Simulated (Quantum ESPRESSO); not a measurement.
Input of a Quantum ESPRESSO 7.5 run:

The input pw.in:

```
&CONTROL
  calculation = 'scf'
  prefix = 'pwscf'
  outdir = './tmp'
  pseudo_dir = './pseudo'
  tprnfor = .true.
  tstress = .true.
  disk_io = 'nowf'
/
&SYSTEM
  ibrav = 0
  nat = 2
  ntyp = 2
  ecutwfc = 45
  ecutrho = 360
  nbnd = 25
  occupations = 'smearing'
  smearing = 'fd'
  degauss = 0.00367493
  nspin = 2
  starting_magnetization(1) = 0.04
  starting_magnetization(2) = 0.2667
/
&ELECTRONS
  conv_thr = 4d-10
  electron_maxstep = 120
  mixing_beta = 0.3
/
ATOMIC_SPECIES
Rh   102.9055 rh_pbesol_v1.4.uspp.F.UPF
Mn    54.9380 mn_pbesol_v1.5.uspp.F.UPF
CELL_PARAMETERS angstrom
   3.0440000000    0.0000000000    0.0000000000
   0.0000000000    3.0440000000    0.0000000000
   0.0000000000    0.0000000000    3.0440000000
ATOMIC_POSITIONS crystal
Rh     0.5172450000    0.4890640000    0.5112090000
Mn    -0.0043810000   -0.0156150000    0.0104210000
K_POINTS automatic
9 9 9 0 0 0
```

Potentials or basis: GBRV 1.5 PBEsol.

Launch:

```console
$ OMP_NUM_THREADS=1 mpirun -n 2 pw.x -nk 2 -in pw.in > pw.out
```

(1) What does it give for the site moments?

(2) Predict the band gap on the k mesh.

## Answers

(1) Rh +0.50; Mn +3.46 μB.

(2) none (metal or under the smearing width).

The PBEsol single point behind this (2 atoms in its input) took 3.9 min of wall time on 2 MPI ranks of Intel Xeon at 2.5 GHz (Skylake/Cascade Lake). The host was shared, so the time is rough.
